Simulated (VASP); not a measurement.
# TiNi (Pm-3m) in VASP: reference runs

How does TiNi come out in PBEsol? The cell is run as given and disturbed, then over a range of volumes.

All numbers are computed with VASP 6.6.1; they aren't measurements. Logs are shortened: lines on timing, memory, paths and dates and some standing lists are left out, and cuts for length are marked.

## (1) The structure

Symmetry: Pm-3m, No. 221, cubic system. The conventional cell has a = 2.988 Å, b = 2.988 Å, c = 2.988 Å, α = 90.00°, β = 90.00°, γ = 90.00°. Ni (site symmetry m-3m) has 8 Ti at 2.59 Å as nearest neighbours. Ti (site symmetry m-3m) has 8 Ni at 2.59 Å as nearest neighbours.

The cell comes from a database or a generator and needn't be the stable form of this composition.

## (2) Single point, PBEsol, collinear spin, ferromagnetic start

The input, INCAR:

```
SYSTEM = TiNi
PREC = Accurate
ENCUT = 520
EDIFF = 1E-7
ISMEAR = -1
SIGMA = 0.05
LREAL = .False.
LASPH = .True.
NELM = 150
ALGO = Normal
ISIF = 2
LWAVE = .False.
LCHARG = .False.
ISPIN = 2
MAGMOM = 1 1
LORBIT = 11
LMAXMIX = 4
GGA = PS
NBANDS = 22
```

The input, KPOINTS:

```
regular mesh
0
Gamma
  9 9 9
  0 0 0
```

The input, POSCAR:

```
TiNi
1.0
    2.9880661300      0.0000000000      0.0000000000
    0.0000000000      2.9880661300      0.0000000000
    0.0000000000      0.0000000000      2.9880661300
Ni Ti
1 1
Direct
    0.0000000000      0.0000000000      0.0000000000
    0.5000000000      0.5000000000      0.5000000000
```

Potentials or basis: VASP PAW PBE potentials, release 64 (Ni, Ti_sv).

On the command line:

```sh
$ cat potpaw_PBE.64/Ni/POTCAR potpaw_PBE.64/Ti_sv/POTCAR > POTCAR
$ mpirun -np 1 vasp_std > vasp.out
```

OUTCAR:

```text
SYSTEM = TiNi
   PREC = Accurate
   ENCUT = 520
   EDIFF = 1E-7
   ISMEAR = -1
   LREAL = .False.
   LASPH = .True.
   NELM = 150
   ISIF = 2
   ISPIN = 2
   LORBIT = 11
   GGA = PS

 ion  position               nearest neighbor table
   1  0.000  0.000  0.000-   2 2.59   2 2.59   2 2.59   2 2.59   2 2.59   2 2.59   2 2.59   2 2.59

   2  0.500  0.500  0.500-   1 2.59   1 2.59   1 2.59   1 2.59   1 2.59   1 2.59   1 2.59   1 2.59

  LATTYP: Found a simple cubic cell.
 ALAT       =     2.9880661300

  Lattice vectors:

 A1 = (   2.9880661300,   0.0000000000,   0.0000000000)
 A2 = (   0.0000000000,   2.9880661300,   0.0000000000)
 A3 = (   0.0000000000,   0.0000000000,   2.9880661300)

Analysis of symmetry for initial positions (statically):
=====================================================================
 Subroutine PRICEL returns:
 Original cell was already a primitive cell.

 Routine SETGRP: Setting up the symmetry group for a
 simple cubic supercell.

 Subroutine GETGRP returns: Found 48 space group operations
 (whereof 48 operations were pure point group operations)
 out of a pool of 48 trial point group operations.

The static configuration has the point symmetry O_h .

Analysis of symmetry for dynamics (positions and initial velocities):
=====================================================================
 Subroutine PRICEL returns:
 Original cell was already a primitive cell.

 Routine SETGRP: Setting up the symmetry group for a
 simple cubic supercell.

 Subroutine GETGRP returns: Found 48 space group operations
 (whereof 48 operations were pure point group operations)
 out of a pool of 48 trial point group operations.

The dynamic configuration has the point symmetry O_h .

Analysis of structural, dynamic, and magnetic symmetry:
=====================================================================
 Subroutine PRICEL returns:
 Original cell was already a primitive cell.

 Routine SETGRP: Setting up the symmetry group for a
 simple cubic supercell.

 Subroutine GETGRP returns: Found 48 space group operations
 (whereof 48 operations were pure point group operations)
 out of a pool of 48 trial point group operations.

The overall configuration has the point symmetry O_h .

 Subroutine INISYM returns: Found 48 space group operations
 (whereof 48 operations are pure point group operations),
 and found     1 'primitive' translations

----------------------------------------------------------------------------------------

                                     Primitive cell

  volume of cell :      26.6791

  direct lattice vectors                    reciprocal lattice vectors
     2.988066130  0.000000000  0.000000000     0.334664615  0.000000000  0.000000000
     0.000000000  2.988066130  0.000000000     0.000000000  0.334664615  0.000000000
     0.000000000  0.000000000  2.988066130     0.000000000  0.000000000  0.334664615

  length of vectors
     2.988066130  2.988066130  2.988066130     0.334664615  0.334664615  0.334664615

  position of ions in fractional coordinates (direct lattice)
     0.000000000  0.000000000  0.000000000
     0.500000000  0.500000000  0.500000000

  ion indices of the primitive-cell ions
   primitive index   ion index
                 1           1
                 2           2

----------------------------------------------------------------------------------------

 KPOINTS: regular mesh

Automatic generation of k-mesh.
 Grid dimensions read from file:
 generate k-points for:    9    9    9

 Generating k-lattice:

  Cartesian coordinates                     Fractional coordinates (reciprocal lattice)
     0.037184957  0.000000000  0.000000000     0.111111111  0.000000000  0.000000000
     0.000000000  0.037184957  0.000000000     0.000000000  0.111111111  0.000000000
     0.000000000  0.000000000  0.037184957     0.000000000  0.000000000  0.111111111

  Length of vectors
     0.037184957  0.037184957  0.037184957

  Shift w.r.t. Gamma in fractional coordinates (k-lattice)
     0.000000000  0.000000000  0.000000000

[... 46 lines left out ...]

  energy without entropy =      -15.17321509  energy(sigma->0) =      -15.18803456

 E-fermi :   9.4911     XC(G=0): -12.6632

 val. band max:        9.4744344173   @ k =   0.3333   0.1111   0.1111
 cond. band min:       9.4958093635   @ k =   0.4444   0.4444   0.1111
 fundamental gap:      0.0213749462
 Fermi energy:         9.4911305266

 spin component 1

 k-point     1 :       0.0000    0.0000    0.0000
  band No.  band energies     occupation
      1     -47.4470      1.00000
      2     -23.6418      1.00000
      3     -23.6418      1.00000
      4     -23.6418      1.00000
      5       1.6354      1.00000
      6       5.5689      1.00000
[... 14 lines left out ...]
     21      28.0730      0.00000
     22      30.5300      0.00000

 k-point     2 :       0.1111    0.0000    0.0000
  band No.  band energies     occupation
      1     -47.4433      1.00000
      2     -23.6777      1.00000
      3     -23.6391      1.00000
      4     -23.6391      1.00000
      5       1.8771      1.00000
      6       5.6659      1.00000
[... 542 lines left out ...]
 k-point    24 :       0.4444    0.3333    0.1111
  band No.  band energies     occupation
      1     -47.3905      1.00000
      2     -23.8959      1.00000
      3     -23.8257      1.00000
      4     -23.6313      1.00000
      5       5.2472      1.00000
      6       5.8306      1.00000
[... 14 lines left out ...]
     21      25.9912      0.00000
     22      29.1778      0.00000

 [... further k-points ...]

 spin component 2

 k-point     1 :       0.0000    0.0000    0.0000
  band No.  band energies     occupation
      1     -47.4468      1.00000
      2     -23.6416      1.00000
      3     -23.6416      1.00000
      4     -23.6416      1.00000
      5       1.6356      1.00000
      6       5.5691      1.00000
[... 14 lines left out ...]
     21      28.0733      0.00000
     22      30.5302      0.00000

 k-point     2 :       0.1111    0.0000    0.0000
  band No.  band energies     occupation
      1     -47.4430      1.00000
      2     -23.6775      1.00000
      3     -23.6388      1.00000
      4     -23.6388      1.00000
      5       1.8772      1.00000
      6       5.6661      1.00000
[... 542 lines left out ...]
 k-point    24 :       0.4444    0.3333    0.1111
  band No.  band energies     occupation
      1     -47.3902      1.00000
      2     -23.8957      1.00000
      3     -23.8255      1.00000
      4     -23.6311      1.00000
      5       5.2473      1.00000
      6       5.8308      1.00000
[... 14 lines left out ...]
     21      25.9913      0.00000
     22      29.1780      0.00000

 [... further k-points ...]
[... 5 lines left out ...]
  --------------------------------------------------------------------------------------
  -------------------------------------------------------------------------------------
  Total       -0.5269715     -0.5269715     -0.5269715      0.0000000      0.0000000     -0.0000000
  in kB      -31.6466038    -31.6466038    -31.6466038      0.0000000      0.0000000     -0.0000000
  external PRESSURE =     -31.6466038 kB  Pullay stress =       0.0000000 kB

 VOLUME and BASIS-vectors are now :
 -----------------------------------------------------------------------------
  energy-cutoff  :      520.00
  volume of cell :       26.68
      direct lattice vectors                 reciprocal lattice vectors
     2.988066130  0.000000000  0.000000000     0.334664615  0.000000000  0.000000000
     0.000000000  2.988066130  0.000000000     0.000000000  0.334664615  0.000000000
     0.000000000  0.000000000  2.988066130     0.000000000  0.000000000  0.334664615

 POSITION                                       TOTAL-FORCE (eV/Angst)
 -----------------------------------------------------------------------------------
      0.00000      0.00000      0.00000         0.000000      0.000000      0.000000
      1.49403      1.49403      1.49403         0.000000      0.000000      0.000000
 -----------------------------------------------------------------------------------
    total drift:                                0.000000      0.000000     -0.000000

  FREE ENERGIE OF THE ION-ELECTRON SYSTEM (eV)
  ---------------------------------------------------
  free  energy   TOTEN  =       -15.2028540342 eV

  energy  without entropy=      -15.1732150889  energy(sigma->0) =      -15.18803456

 total charge

# of ion       s       p       d       tot
------------------------------------------
    1        0.584   0.482   8.320   9.385
    2        2.241   6.166   1.859  10.266
--------------------------------------------------
tot          2.825   6.647  10.179  19.651

 magnetization (x)

# of ion       s       p       d       tot
------------------------------------------
    1        0.000   0.000   0.000   0.000
    2        0.000   0.000   0.000   0.000
--------------------------------------------------
tot          0.000   0.000   0.000   0.000
```

Wall time 23 s (1 thread of AMD EPYC 9R45 (Zen 5), shared host); peak memory 0.14 GiB.

Results:

```
Free energy                                           : -15.2029 eV
Pressure                                              : -3.2 GPa
Band gap on the k mesh                                : none (metal or under the smearing width)
Net moment                                            : 0.00 μB per cell
Valence electrons inside the program's atomic spheres : Ni 9.38; Ti 10.27
```

Levels at points of the mesh, in eV from the Fermi level:
Spin up:
```csv
k point,band 8,band 9,band 10,band 11,band 12,band 13,band 14,band 15
"(0.00, 0.00, 0.00)",-2.02,-2.02,-2.02,0.43,0.43,2.61,2.61,2.61
```
Spin down:
| k point | band 9 | band 10 | band 11 | band 12 | band 13 | band 14 |
| --- | --- | --- | --- | --- | --- | --- |
| (0.00, 0.00, 0.00) | -2.02 | -2.02 | 0.43 | 0.43 | 2.61 | 2.61 |

Caveat: the PAW data sets were made with another functional, which shifts forces and pressure a little.

## (3) Equation of state, PBEsol, collinear spin, ferromagnetic start, 12.54 Å³/atom (volume scaled by 0.94)

INCAR is that of step 2.

KPOINTS is that of step 2.

The input, POSCAR:

```
TiNi
1.0
    2.9270680729      0.0000000000      0.0000000000
    0.0000000000      2.9270680729      0.0000000000
    0.0000000000      0.0000000000      2.9270680729
Ni Ti
1 1
Direct
    0.0000000000      0.0000000000      0.0000000000
    0.5000000000      0.5000000000      0.5000000000
```

Potentials or basis: VASP PAW PBE potentials, release 64 (Ni, Ti_sv).

On the command line:

```sh
$ cat potpaw_PBE.64/Ni/POTCAR potpaw_PBE.64/Ti_sv/POTCAR > POTCAR
$ mpirun -np 1 vasp_std > vasp.out
```

Wall time 23 s (1 thread of AMD EPYC 9R45 (Zen 5), shared host); peak memory 0.14 GiB.

It converged, with:

```yaml
Free_energy: -15.1805 eV
Pressure: 8.1 GPa
Band_gap_on_the_k_mesh: none (metal or under the smearing width)
Net_moment: 0.00 μB per cell
Valence_electrons_inside_the_program's_atomic_spheres: Ni 9.48; Ti 10.36
```

Caveat: the PAW data sets were made with another functional, which shifts forces and pressure a little.

## (4) Equation of state, PBEsol, collinear spin, ferromagnetic start, 12.81 Å³/atom (volume scaled by 0.96)

INCAR is that of step 3.

KPOINTS is that of step 3.

The input, POSCAR:

```
TiNi
1.0
    2.9476819075      0.0000000000      0.0000000000
    0.0000000000      2.9476819075      0.0000000000
    0.0000000000      0.0000000000      2.9476819075
Ni Ti
1 1
Direct
    0.0000000000      0.0000000000      0.0000000000
    0.5000000000      0.5000000000      0.5000000000
```

On the command line:

```sh
$ cat potpaw_PBE.64/Ni/POTCAR potpaw_PBE.64/Ti_sv/POTCAR > POTCAR
$ mpirun -np 1 vasp_std > vasp.out
```

It took 23 s on 1 thread of AMD EPYC 9R45 (Zen 5), shared host; peak memory 0.14 GiB.

Results (log left out):

| Quantity | Value |
| --- | --- |
| Free energy | -15.2007 eV |
| Pressure | 4.0 GPa |
| Band gap on the k mesh | none (metal or under the smearing width) |
| Net moment | 0.00 μB per cell |
| Valence electrons inside the program's atomic spheres | Ni 9.45; Ti 10.33 |

Caveat: the PAW data sets were made with another functional, which shifts forces and pressure a little.

## (5) Equation of state, PBEsol, collinear spin, ferromagnetic start, 13.07 Å³/atom (volume scaled by 0.98)

INCAR is that of step 4.

KPOINTS is that of step 4.

The input, POSCAR:

```
TiNi
1.0
    2.9680113906      0.0000000000      0.0000000000
    0.0000000000      2.9680113906      0.0000000000
    0.0000000000      0.0000000000      2.9680113906
Ni Ti
1 1
Direct
    0.0000000000      0.0000000000      0.0000000000
    0.5000000000      0.5000000000      0.5000000000
```

On the command line:

```sh
$ cat potpaw_PBE.64/Ni/POTCAR potpaw_PBE.64/Ti_sv/POTCAR > POTCAR
$ mpirun -np 1 vasp_std > vasp.out
```

It took 23 s on 1 thread of AMD EPYC 9R45 (Zen 5), shared host; peak memory 0.14 GiB.

Results (log left out):

```
Free energy                                           : -15.2077 eV
Pressure                                              : 0.2 GPa
Band gap on the k mesh                                : none (metal or under the smearing width)
Net moment                                            : 0.00 μB per cell
Valence electrons inside the program's atomic spheres : Ni 9.42; Ti 10.29
```

Caveat: the PAW data sets were made with another functional, which shifts forces and pressure a little.

## (6) Equation of state, PBEsol, collinear spin, ferromagnetic start, 13.61 Å³/atom (volume scaled by 1.02)

INCAR is that of step 5.

KPOINTS is that of step 5.

The input, POSCAR:

```
TiNi
1.0
    3.0078552241      0.0000000000      0.0000000000
    0.0000000000      3.0078552241      0.0000000000
    0.0000000000      0.0000000000      3.0078552241
Ni Ti
1 1
Direct
    0.0000000000      0.0000000000      0.0000000000
    0.5000000000      0.5000000000      0.5000000000
```

Potentials or basis: VASP PAW PBE potentials, release 64 (Ni, Ti_sv).

On the command line:

```sh
$ cat potpaw_PBE.64/Ni/POTCAR potpaw_PBE.64/Ti_sv/POTCAR > POTCAR
$ mpirun -np 1 vasp_std > vasp.out
```

Run time: 22 s. Hardware: 1 thread of AMD EPYC 9R45 (Zen 5), shared host; peak memory 0.14 GiB.

Results (log left out):

```yaml
Free_energy: -15.1873 eV
Pressure: -6.2 GPa
Band_gap_on_the_k_mesh: none (metal or under the smearing width)
Net_moment: 0.00 μB per cell
Valence_electrons_inside_the_program's_atomic_spheres: Ni 9.36; Ti 10.24
```

Caveat: the PAW data sets were made with another functional, which shifts forces and pressure a little.

## (7) Equation of state, PBEsol, collinear spin, ferromagnetic start, 13.87 Å³/atom (volume scaled by 1.04)

INCAR is that of step 6.

KPOINTS is that of step 6.

The input, POSCAR:

```
TiNi
1.0
    3.0273872988      0.0000000000      0.0000000000
    0.0000000000      3.0273872988      0.0000000000
    0.0000000000      0.0000000000      3.0273872988
Ni Ti
1 1
Direct
    0.0000000000      0.0000000000      0.0000000000
    0.5000000000      0.5000000000      0.5000000000
```

On the command line:

```sh
$ cat potpaw_PBE.64/Ni/POTCAR potpaw_PBE.64/Ti_sv/POTCAR > POTCAR
$ mpirun -np 1 vasp_std > vasp.out
```

It took 25 s on 1 thread of AMD EPYC 9R45 (Zen 5), shared host; peak memory 0.14 GiB.

Results (log left out):

```
Free energy                                           : -15.1622 eV
Pressure                                              : -8.9 GPa
Band gap on the k mesh                                : none (metal or under the smearing width)
Net moment                                            : 0.00 μB per cell
Valence electrons inside the program's atomic spheres : Ni 9.33; Ti 10.21
```

Caveat: the PAW data sets were made with another functional, which shifts forces and pressure a little.

## (8) Equation of state, PBEsol, collinear spin, ferromagnetic start, 14.14 Å³/atom (volume scaled by 1.06)

INCAR is that of step 7.

KPOINTS is that of step 7.

The input, POSCAR:

```
TiNi
1.0
    3.0466705404      0.0000000000      0.0000000000
    0.0000000000      3.0466705404      0.0000000000
    0.0000000000      0.0000000000      3.0466705404
Ni Ti
1 1
Direct
    0.0000000000      0.0000000000      0.0000000000
    0.5000000000      0.5000000000      0.5000000000
```

On the command line:

```sh
$ cat potpaw_PBE.64/Ni/POTCAR potpaw_PBE.64/Ti_sv/POTCAR > POTCAR
$ mpirun -np 1 vasp_std > vasp.out
```

Wall time 27 s (1 thread of AMD EPYC 9R45 (Zen 5), shared host); peak memory 0.14 GiB.

The run converged. Its results:

| Property | Result |
| --- | --- |
| Free energy | -15.1284 eV |
| Pressure | -11.4 GPa |
| Band gap on the k mesh | none (metal or under the smearing width) |
| Net moment | 0.00 μB per cell |
| Valence electrons inside the program's atomic spheres | Ni 9.30; Ti 10.19 |

Caveat: the PAW data sets were made with another functional, which shifts forces and pressure a little.

## (9) Single point, PBEsol, collinear spin, ferromagnetic start (atoms moved at random, drawn with an rms of 0.05 Å)

INCAR is that of step 8.

KPOINTS is that of step 8.

The input, POSCAR:

```
TiNi
1.0
    2.9880661300      0.0000000000      0.0000000000
    0.0000000000      2.9880661300      0.0000000000
    0.0000000000      0.0000000000      2.9880661300
Ni Ti
1 1
Direct
   -0.0188650000      0.0012600000     -0.0133620000
    0.5018710000      0.4951510000      0.5095530000
```

Potentials or basis: VASP PAW PBE potentials, release 64 (Ni, Ti_sv).

On the command line:

```sh
$ cat potpaw_PBE.64/Ni/POTCAR potpaw_PBE.64/Ti_sv/POTCAR > POTCAR
$ mpirun -np 1 vasp_std > vasp.out
```

Run time: 3.7 min. Hardware: 1 thread of AMD EPYC 9R45 (Zen 5), shared host; peak memory 0.38 GiB.

It converged, with:

* Free energy: -15.1851 eV
* Pressure: -2.7 GPa
* Largest force: 0.378 eV/Å
* Band gap on the k mesh: none (metal or under the smearing width)
* Net moment: 0.00 μB per cell
* Valence electrons inside the program's atomic spheres: Ni 9.39; Ti 10.27

Forces in eV/Å, atoms in the order of the input:
```
Ni   0.249 -0.074  0.275
Ti  -0.249  0.074 -0.275
```

Stress tensor (GPa, compression positive):
```
-2.75 -0.03  0.13
-0.03 -2.61 -0.04
 0.13 -0.04 -2.79
```

Levels at points of the mesh, in eV from the Fermi level:
Spin up:
| k point | band 9 | band 10 | band 11 | band 12 | band 13 | band 14 |
| --- | --- | --- | --- | --- | --- | --- |
| (0.00, 0.00, 0.00) | -2.02 | -2.02 | 0.41 | 0.43 | 2.60 | 2.60 |
Spin down:
```tsv
k point	band 7	band 8	band 9	band 10	band 11	band 12	band 13	band 14	band 15	band 16
(0.00, 0.00, 0.00)	-3.91	-2.05	-2.02	-2.02	0.41	0.43	2.60	2.60	2.62	8.66
```

Caveat: the PAW data sets were made with another functional, which shifts forces and pressure a little.

## (10) Equation of state, PBEsol, collinear spin, ferromagnetic start

Potentials or basis: VASP PAW PBE potentials, release 64 (Ni, Ti_sv).

This step only gathers the single runs of the series.

What came out:

- Equilibrium volume: 13.09 Å³/atom
- Bulk modulus: 173 GPa
- Pressure derivative of the bulk modulus: 4.2

Energy against volume, from the lowest point:
```
volume (Å³/atom)  energy (meV/atom)
          12.539              13.61
          12.806               3.50
          13.073               0.00
          13.340               2.44
          13.606              10.22
          13.873              22.79
          14.140              39.68
```

Caveat: the PAW data sets were made with another functional, which shifts forces and pressure a little.

## (11) Overview

```csv
task,cell,gap on the mesh (eV),pressure (GPa),moment (μB)
single point,as given,none,-3.2,0.00
single point,"atoms moved at random, drawn with an rms of 0.05 Å",none,-2.7,0.00
equation of state,as given,-,-,-
```

Alike in all rows: level PBEsol; potentials or basis VASP PAW PBE potentials, release 64 (Ni, Ti_sv); spin collinear, ferromagnetic start; k mesh 9 × 9 × 9; cutoff (eV) 520; smearing fermi-dirac 0.05 eV.

Caveats: the PAW data sets were made with another functional, which shifts forces and pressure a little.

Total energies depend on the potentials used, so only differences within one code and one set of settings carry meaning.
